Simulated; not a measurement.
# SiGe (P6_3mc): further runs

Runs on SiGe. Level: PBEsol. Tasks: elastic constants, Born charges and dielectric tensor.

All numbers are computed with an electronic-structure code; they aren't measurements. Logs are shortened: lines on timing, memory, paths and dates and some standing lists are left out, and cuts for length are marked.

## (1) The structure

It takes space group P6_3mc (No. 186, hexagonal). Conventional cell: a = 3.904 Å, b = 3.904 Å, c = 6.451 Å, α = 90.00°, β = 90.00°, γ = 120.00°. Ge (site symmetry 3m) has 4 Si at 2.40 to 2.41 Å as nearest neighbours. Si (site symmetry 3m) has 4 Ge at 2.40 to 2.41 Å as nearest neighbours.

The cell comes from a database or a generator and needn't be the stable form of this composition.

## (2) Elastic constants, PBEsol

input.yaml

```yaml
crystal:
  lattice:
    - [3.9044512986, 0.0, 0.0]
    - [-1.9522256493, 3.3813540124, 0.0]
    - [0.0, 0.0, 6.450783]
  atoms:
    - { symbol: Ge, position: [0.3333333333, 0.6666666667, 0.000392] }
    - { symbol: Ge, position: [0.6666666667, 0.3333333333, 0.500392] }
    - { symbol: Si, position: [0.3333333333, 0.6666666667, 0.374607] }
    - { symbol: Si, position: [0.6666666667, 0.3333333333, 0.874607] }
hamiltonian:
  xc: pbesol
  pseudopotentials: { kind: paw }
kpoints:
  mp_grid: { grid: [8, 8, 4] }
scf:
  occupations: { method: fixed }
output:
  forces: true
  stress: true
elastic:
  mode: relaxed_ion
  stencil: two_point
```

Potentials or basis: built-in PAW.

Run with:

```console
> dft run input.yaml --threads 2 --pin off --max-ram 5632MiB --backend cpu --events-out ev --progress --plain --runs-dir out
```

Log:

```text
Warning: RAYON_NUM_THREADS=2 ignored (pool sized by the plan → 2); use --threads N
Engine: dft, x86_64-unknown-linux-gnu
Pseudopotentials: kind: paw
Pseudopotential: Ge, paw, valence charge 14, recommended cutoff 420 eV (normal), Ge.paw
Pseudopotential: Si, paw, valence charge 4, recommended cutoff 420 eV (normal), Si.paw
Functional definition: PBEsol
  exchange = pbesol_x
  correlation = pbesol_c
Crystal: 4 atoms, lattice volume = 85.165 Å³
Basis set: ecut = 420 eV, 1689 PW (Γ), exchange–correlation on 54×54×90 points (8 copies of the dense FFT grid, shifted against one another)
Bands: 22, of which v1, the nominal top of the filled ones, is band 18 counted from 1 (17 counted from 0)
Symmetry: 12 space group operations
Space group: P63mc (ITA 186), of the structure as read, at distance tolerance 4.4e-5 Å
k-points: 30 of 256 (time reversal used)
Non-local potential: Ge, projectors of the file, l = 0: 2, l = 1: 2, l = 2: 3, l = 3: 1
Non-local potential: Si, projectors of the file, l = 0: 2, l = 1: 2, l = 2: 2
PAW form: soft (Blöchl's): semilocal exchange-correlation on the pseudo side does not see the compensation charge
PAW frozen core: Ge, regenerated for the run's functional, and the local potential with it (the file was generated under x = pbe(κ = 0.804, μ = 0.2195149727645171), c = pbe(β = 0.06672455060314922))
PAW frozen core: Si, regenerated for the run's functional, and the local potential with it (the file was generated under x = pbe(κ = 0.804, μ = 0.2195149727645171), c = pbe(β = 0.06672455060314922))
PAW one-centre angular grid: Ge, 590 points (default); XC on 64 Gauss nodes
PAW one-centre angular grid: Si, 110 points (default); XC on 64 Gauss nodes
Initial density: superposition of atomic densities (neutral atoms: chi_scale 0, normalization atom), corrected by the library's trained network
Initial wavefunctions: pseudopotential atomic-orbital guess
Functional: x = pbesol(κ = 0.804, μ = 0.12345679012345678), c = pbesol(β = 0.046)
SCF iter   1: F=—  HF=-9749.864326 eV  |F-HF|=—  |Δ(HF+E_count)|=         —  Δρ=2.61e-3  dr2=6.93e-3  ethr=1.77e-3  ⟨swp⟩=4.1  Hψ=2702  notcnv=0  defer=56
preconditioner: auto → Resta (q_TF=auto, 2.364 Å⁻¹)  ε∞=5.0  [insulator: Δε(μ)=0.338 eV  Ē_g=8.038 eV  n_scr=22 (ndim 8)  ℏωp=16.1 eV  f_vac=0.013  ε∞_Penn≈5.0]
SCF iter   2: F=—  HF=-9749.861569 eV  |F-HF|=—  |Δ(HF+E_count)|=   2.76e-3  Δρ=1.59e-3  dr2=2.56e-3  ethr=1.92e-5  ⟨swp⟩=2.2  Hψ=1014  notcnv=0  defer=60
SCF iter   3: F=—  HF=-9749.861219 eV  |F-HF|=—  |Δ(HF+E_count)|=   3.50e-4  Δρ=6.34e-4  dr2=1.45e-4  ethr=7.10e-6  ⟨swp⟩=2.0  Hψ=1260  notcnv=0  defer=60
SCF iter   4: F=—  HF=-9749.861052 eV  |F-HF|=—  |Δ(HF+E_count)|=   1.67e-4  Δρ=2.01e-4  dr2=3.45e-5  ethr=4.02e-7  ⟨swp⟩=2.1  Hψ=1047  notcnv=0  defer=56
SCF iter   5: F=—  HF=-9749.861044 eV  |F-HF|=—  |Δ(HF+E_count)|=   7.59e-6  Δρ=5.35e-5  dr2=3.38e-6  ethr=9.58e-8  ⟨swp⟩=3.0  Hψ=1245  notcnv=0
SCF iter   6: F=—  HF=-9749.861044 eV  |F-HF|=—  |Δ(HF+E_count)|=   7.99e-7  Δρ=1.30e-5  dr2=1.48e-7  ethr=9.40e-9  ⟨swp⟩=3.0  Hψ=1200  notcnv=0
SCF iter   7: F=—  HF=-9749.861044 eV  |F-HF|=—  |Δ(HF+E_count)|=   2.31e-7  Δρ=6.39e-6  dr2=1.79e-8  ethr=4.10e-10  ⟨swp⟩=2.0  Hψ=898  notcnv=0
SCF iter   8: F=—  HF=-9749.861044 eV  |F-HF|=—  |Δ(HF+E_count)|=   1.00e-9  Δρ=5.64e-7  dr2=2.35e-10  ethr=4.97e-11  ⟨swp⟩=2.0  Hψ=1177  notcnv=0
SCF iter   9: F=—  HF=-9749.861044 eV  |F-HF|=—  |Δ(HF+E_count)|=  7.64e-11  Δρ=3.69e-7  dr2=4.51e-11  ethr=6.53e-13 (applied; sched 1.00e-12)  ⟨swp⟩=2.0  Hψ=1200  notcnv=0
SCF iter  10: F=—  HF=-9749.861044 eV  |F-HF|=—  |Δ(HF+E_count)|=  3.46e-11  Δρ=6.52e-8  dr2=1.59e-12  ethr=1.25e-13 (applied; sched 1.00e-12)  ⟨swp⟩=2.0  Hψ=960  notcnv=0
SCF iter  11: F=-9749.861044 eV  HF=-9749.861044 eV  |F-HF|=0.00e0  |Δ(HF+E_count)|=  1.82e-12  Δρ=6.10e-9  dr2=1.72e-14  ethr=1.00e-12  ⟨swp⟩=4.4  Hψ=3242  notcnv=0
SCF 1 converged in 11 iterations: F = -9749.861044 eV  dr2 = 1.72e-14
relax step   1: F+E_penalty+E_count = -9749.86104378 eV  Δ(F+E_penalty+E_count) = +0.000e0 eV  max|allowed force component| = 9.819e-3 eV/Å  Δτ_max = 0.0000 Å  (11 SCF iters, accepted)
Initial density: handed on by an earlier stage of this run
Initial wavefunctions: pseudopotential atomic-orbital guess (no wavefunctions were taken with the density)
iter 1 solved again at ethr=8.38e-6 eV; its pass at ethr=3.10e-3 eV (dr2=3.02e-3 eV) is discarded
SCF iter   1: F=—  HF=-9749.862348 eV  |F-HF|=—  |Δ(HF+E_count)|=         —  Δρ=2.86e-3  dr2=2.95e-3  ethr=8.38e-6  ⟨swp⟩=2.0  Hψ=4162  notcnv=0  defer=60
preconditioner: auto → Resta (q_TF=auto, 2.364 Å⁻¹)  ε∞=5.0  [insulator: Δε(μ)=0.352 eV  Ē_g=8.043 eV  n_scr=22 (ndim 8)  ℏωp=16.1 eV  f_vac=0.012  ε∞_Penn≈5.0]
SCF iter   2: F=—  HF=-9749.861242 eV  |F-HF|=—  |Δ(HF+E_count)|=   1.11e-3  Δρ=1.29e-3  dr2=5.63e-4  ethr=8.20e-6  ⟨swp⟩=3.0  Hψ=1258  notcnv=0  defer=60
SCF iter   3: F=—  HF=-9749.861058 eV  |F-HF|=—  |Δ(HF+E_count)|=   1.84e-4  Δρ=4.83e-5  dr2=1.44e-6  ethr=1.56e-6  ⟨swp⟩=2.0  Hψ=1259  notcnv=0  defer=60
SCF iter   4: F=—  HF=-9749.861052 eV  |F-HF|=—  |Δ(HF+E_count)|=   6.23e-6  Δρ=1.04e-5  dr2=6.38e-8  ethr=4.00e-9  ⟨swp⟩=2.0  Hψ=1200  notcnv=0
SCF iter   5: F=—  HF=-9749.861052 eV  |F-HF|=—  |Δ(HF+E_count)|=   1.92e-8  Δρ=4.93e-6  dr2=1.77e-8  ethr=1.77e-10  ⟨swp⟩=2.0  Hψ=1200  notcnv=0
SCF iter   6: F=—  HF=-9749.861052 eV  |F-HF|=—  |Δ(HF+E_count)|=   1.39e-8  Δρ=1.98e-6  dr2=3.66e-9  ethr=4.92e-11  ⟨swp⟩=2.7  Hψ=1149  notcnv=0
SCF iter   7: F=—  HF=-9749.861052 eV  |F-HF|=—  |Δ(HF+E_count)|=  2.89e-10  Δρ=4.72e-7  dr2=2.38e-10  ethr=1.02e-11  ⟨swp⟩=2.0  Hψ=1163  notcnv=0
SCF iter   8: F=—  HF=-9749.861052 eV  |F-HF|=—  |Δ(HF+E_count)|=  8.73e-11  Δρ=6.39e-8  dr2=4.82e-12  ethr=6.61e-13 (applied; sched 1.00e-12)  ⟨swp⟩=2.0  Hψ=1200  notcnv=0
SCF iter   9: F=—  HF=-9749.861052 eV  |F-HF|=—  |Δ(HF+E_count)|=  3.64e-12  Δρ=9.15e-9  dr2=1.12e-13  ethr=1.34e-14 (applied; sched 1.00e-12)  ⟨swp⟩=2.0  Hψ=1190  notcnv=0
SCF iter  10: F=-9749.861052 eV  HF=-9749.861052 eV  |F-HF|=0.00e0  |Δ(HF+E_count)|=  5.46e-12  Δρ=1.88e-9  dr2=4.65e-15  ethr=1.00e-12  ⟨swp⟩=4.0  Hψ=2100  notcnv=0
SCF 2 converged in 10 iterations: F = -9749.861052 eV  dr2 = 4.65e-15
relax step   2: F+E_penalty+E_count = -9749.86105160 eV  Δ(F+E_penalty+E_count) = -7.824e-6 eV  max|allowed force component| = 1.436e-3 eV/Å  Δτ_max = 0.0003 Å  (10 SCF iters, accepted)
Initial wavefunctions: those handed on with the density
iter 1 solved again at ethr=3.53e-11 eV; its pass at ethr=3.10e-3 eV (dr2=1.27e-8 eV) is discarded
[... 271 lines left out ...]
SCF iter   3: F=—  HF=-9749.861008 eV  |F-HF|=—  |Δ(HF+E_count)|=  1.82e-11  Δρ=3.09e-7  dr2=6.93e-11  ethr=4.77e-13 (applied; sched 1.00e-12)  ⟨swp⟩=1.2  Hψ=1735  notcnv=0  defer=2
SCF iter   4: F=—  HF=-9749.861008 eV  |F-HF|=—  |Δ(HF+E_count)|=  5.46e-12  Δρ=1.91e-7  dr2=2.40e-11  ethr=1.92e-13 (applied; sched 1.00e-12)  ⟨swp⟩=1.4  Hψ=1748  notcnv=0  defer=2
SCF iter   5: F=—  HF=-9749.861008 eV  |F-HF|=—  |Δ(HF+E_count)|=  1.82e-12  Δρ=1.51e-7  dr2=1.48e-11  ethr=6.66e-14 (applied; sched 1.00e-12)  ⟨swp⟩=1.0  Hψ=1716  notcnv=0  defer=2
SCF iter   6: F=—  HF=-9749.861008 eV  |F-HF|=—  |Δ(HF+E_count)|=  3.64e-12  Δρ=8.98e-8  dr2=5.18e-12  ethr=4.10e-14 (applied; sched 1.00e-12)  ⟨swp⟩=1.3  Hψ=1741  notcnv=0  defer=2
SCF iter   7: F=—  HF=-9749.861008 eV  |F-HF|=—  |Δ(HF+E_count)|=  1.82e-12  Δρ=3.62e-8  dr2=8.25e-13  ethr=1.44e-14 (applied; sched 1.00e-12)  ⟨swp⟩=1.9  Hψ=1852  notcnv=0  defer=2
SCF iter   8: F=—  HF=-9749.861008 eV  |F-HF|=—  |Δ(HF+E_count)|=    0.00e0  Δρ=1.65e-8  dr2=1.70e-13  ethr=2.29e-15 (applied; sched 1.00e-12)  ⟨swp⟩=1.8  Hψ=1859  notcnv=0  defer=2
SCF iter   9: F=—  HF=-9749.861008 eV  |F-HF|=—  |Δ(HF+E_count)|=  1.82e-12  Δρ=1.46e-8  dr2=1.35e-13  ethr=1.00e-12  ⟨swp⟩=3.0  Hψ=4056  notcnv=0
SCF iter  10: F=-9749.861008 eV  HF=-9749.861008 eV  |F-HF|=3.64e-12  |Δ(HF+E_count)|=    0.00e0  Δρ=1.89e-10  dr2=5.84e-17  ethr=1.00e-12  ⟨swp⟩=3.0  Hψ=5865  notcnv=0
SCF 28 converged in 10 iterations: F = -9749.861008 eV  dr2 = 5.84e-17
SCF converged after 10 iterations
Free energy (F): -9749.861052 eV
Harris-Foulkes:  -9749.861052 eV  (|F-HF|=3.64e-12)
Internal energy: -9749.861052 eV  (E = F + TS)
E sigma→0 (E₀):  -9749.861052 eV
Fermi energy:    7.611305 eV
--- Per-component energies (eV) ---
  E_band       = -306.507040
  E_kinetic    = 303.622790
  E_local      = -5305.800163  (includes V_loc(G=0)·N_el)
  E_nonlocal   = 893.268644
  E_hartree    = 2329.646001
  E_xc         = -259.285028
  E_vxc        = -223.166409  (∫ρ·V_xc dr)
  E_paw        = -4957.136101  (= ΣΔE_a)
  E_vpaw       = -633.724554  (= ΣTr[D̂ρ^β])
  E_aug_tail   = 0.000651  (compensation charges beyond the density's cutoff)
  E_ewald      = -2756.076839
  E_core_change = 1.898994  (= ΣΔE_core)
  E_smearing   = -0.000000  (= −TS)
  E_closure    = 0.000000  (closes the sum)
  Σ components = -9749.861052   (vs F -9749.861052, Δ=0.00e0)
--- Forces (eV/Å), atoms counted from 1 ---
  atom   1  Ge    -0.00000000     0.00000000    -0.00000172
  atom   2  Ge    -0.00000000    -0.00000000    -0.00000172
  atom   3  Si     0.00000000     0.00000000     0.00000159
  atom   4  Si    -0.00000000    -0.00000000     0.00000159
  max |Σ_I F_I| component: 2.68e-7 eV/Å
--- Stress (GPa, compression-positive) ---
       -0.219348       0.000000       0.000000
       -0.000000      -0.219348       0.000000
        0.000000       0.000000      -0.338852
  P = ⅓ Tr σ = -0.2592 GPa (-2.592 kbar)
--- Band table (eV; the first three rows and the last of 30) ---
  k-point 0: bands = ["-16.9554", "-16.9554", "-16.9517", "-16.9517", "-16.9488", "-16.9488", "-16.9266", "-16.9266", "-16.9227", "-16.9227", "-5.0410", "-2.8881", "0.1228", "6.0322", "6.0322", "7.2962", "7.6113", "7.6113", "8.0072", "9.0598", "9.6417", "9.6417"]
  k-point 1: bands = ["-16.9554", "-16.9554", "-16.9513", "-16.9513", "-16.9493", "-16.9493", "-16.9260", "-16.9260", "-16.9233", "-16.9233", "-4.8462", "-3.4489", "1.0705", "5.4000", "6.1938", "6.1938", "7.2558", "7.2558", "8.2117", "9.6381", "9.9842", "9.9842"]
  k-point 2: bands = ["-16.9554", "-16.9554", "-16.9503", "-16.9503", "-16.9503", "-16.9503", "-16.9246", "-16.9246", "-16.9246", "-16.9246", "-4.2808", "-4.2808", "3.0401", "3.0401", "6.6466", "6.6466", "6.6466", "6.6466", "8.8036", "8.8036", "10.6858", "10.6858"]
  k-point 29: bands = ["-16.9553", "-16.9553", "-16.9466", "-16.9466", "-16.9455", "-16.9455", "-16.9250", "-16.9250", "-16.9231", "-16.9231", "-1.9491", "-1.9491", "-0.0809", "-0.0809", "3.2710", "3.2710", "5.4600", "5.4600", "8.9338", "8.9338", "11.4665", "11.4665"]
--- Elastic constants: 3 strain directions × 2 members + reference (group order 12) ---
  dense FFT box of the reference and of every strained cell: 27×27×45
  strains applied: 11, 33, 23; error gains: componentwise 1.00 (the most a stress slope's error grows in a printed constant), spectral 1.41 (1 for all six strains in a standard setting)
  reference relaxed by the batch: 3 steps; max|allowed force component| 9.82e-3 eV/Å at the deck's positions, 1.66e-6 at the last accepted step, 1.66e-6 by the solve of record
  largest displacement 4.1e-4 Å; the constants are those of the deck's cell at these positions:
  atoms:
    - { symbol: Ge, position: [0.33333333333333326, 0.6666666666666665, 0.0004550935940795133] }
    - { symbol: Ge, position: [0.6666666666666665, 0.33333333333333326, 0.5004550935940795] }
    - { symbol: Si, position: [0.33333333333333326, 0.6666666666666665, 0.3745439064059205] }
    - { symbol: Si, position: [0.6666666666666665, 0.33333333333333326, 0.8745439064059204] }
  C = ∂σ_k/∂η_j (tension-positive GPa; Voigt order 11 22 33 23 13 12):
       165.645     44.294     28.000      0.000      0.000     -0.000
        44.294    165.645     28.000      0.000      0.000     -0.000
        27.873     27.873    188.935      0.000      0.000      0.000
         0.000      0.000     -0.000     44.748     -0.000      0.000
        -0.000      0.000      0.000      0.000     44.748      0.000
         0.000     -0.000     -0.000      0.000      0.000     60.675
  reference stress σ⁰ (GPa):      0.219      0.219      0.339     -0.000     -0.000      0.000
  C* (energy form; C + prestress term) asymmetry max|C*_kj − C*_jk| = 7.980e-3 GPa — a small one proves nothing (zero by symmetry where the batch's group is 432, −43m or m−3m); a large one is finite-difference/SCF noise where every solve meets its electron count
  moduli (Voigt/Reuss/Hill, GPa): K = 80.06/80.04/80.05   G = 58.04/55.39/56.72   E = 137.64   ν = 0.213
  mechanically stable: yes (min eigenvalue of sym C = 44.75 GPa)
  strain η (Voigt 11):  stress-route row diagonal C_11 = 165.64 GPa, energy-path curvature d²(F+E_count+ΔE)/dδ²/Ω₀ = 165.59 GPa
         δ    σ_11 (GPa)             F (eV)   n_scf  n_hpsi   n_pw
    -2.000e-3      -0.1137       -9749.8611115       6   18398   1702   relax 4 steps, max|allowed force component| 5.16e-6 eV/Å
     2.000e-3       0.5489       -9749.8606457       5   17247   1704   relax 3 steps, max|allowed force component| 1.92e-7 eV/Å
  strain η (Voigt 33):  stress-route row diagonal C_33 = 188.94 GPa, energy-path curvature d²(F+E_count+ΔE)/dδ²/Ω₀ = 189.71 GPa
         δ    σ_33 (GPa)             F (eV)   n_scf  n_hpsi   n_pw
    -2.000e-3      -0.0408       -9749.8612163       6    8420   1696   relax 3 steps, max|allowed force component| 3.73e-7 eV/Å
     2.000e-3       0.7149       -9749.8604924       5    8164   1702   relax 3 steps, max|allowed force component| 5.93e-7 eV/Å
  strain η (Voigt 23):  stress-route row diagonal C_44 = 44.75 GPa, energy-path curvature d²(F+E_count+ΔE)/dδ²/Ω₀ = 44.61 GPa
         δ    σ_23 (GPa)             F (eV)   n_scf  n_hpsi   n_pw
    -2.000e-3      -0.0895       -9749.8610079      10   31587   1704   relax 3 steps, max|allowed force component| 1.30e-6 eV/Å
     2.000e-3       0.0895       -9749.8610079      10   32139   1704   relax 2 steps, max|allowed force component| 3.63e-5 eV/Å
```

Run time: 1.7 min. Hardware: 2 threads of AMD EPYC 7R43 (Zen 3), shared host; peak memory 0.48 GiB.

Results:

- Free energy: -9749.8611 eV
- Pressure: -0.3 GPa
- Band gap on the k mesh: 0.35 eV, indirect (least direct gap 0.40 eV)
- Voigt bulk modulus: 80 GPa

Levels at points of the mesh, in eV from the valence-band top:
| k point | band 15 | band 16 | band 17 | band 18 | band 19 | band 20 | band 21 | band 22 |
| --- | --- | --- | --- | --- | --- | --- | --- | --- |
| (0.00, 0.00, 0.00) | -1.58 | -0.32 | 0.00 | 0.00 | 0.40 | 1.45 | 2.03 | 2.03 |
| (0.00, 0.00, -0.50) | -0.96 | -0.96 | -0.96 | -0.96 | 1.19 | 1.19 | 3.07 | 3.07 |
| (0.00, -0.50, 0.00) | -4.76 | -3.17 | -3.02 | -1.53 | 0.35 | 1.95 | 3.19 | 3.31 |
| (0.00, -0.50, -0.50) | -2.60 | -2.60 | -2.52 | -2.52 | 0.61 | 0.61 | 1.78 | 1.78 |

Elastic tensor in Voigt notation (GPa, in the Cartesian axes of the cell as first typed):
```
166  44  28   0   0   0
 44 166  28   0   0   0
 28  28 189   0   0   0
  0   0   0  45   0   0
  0   0   0   0  45   0
  0   0   0   0   0  61
```

Caveat: the PAW data sets come from PBE, with cores solved anew for the run's functional, which leaves a small shift of forces and pressure. A k mesh can miss the band edges.

(Continued in part 2 of 2.)
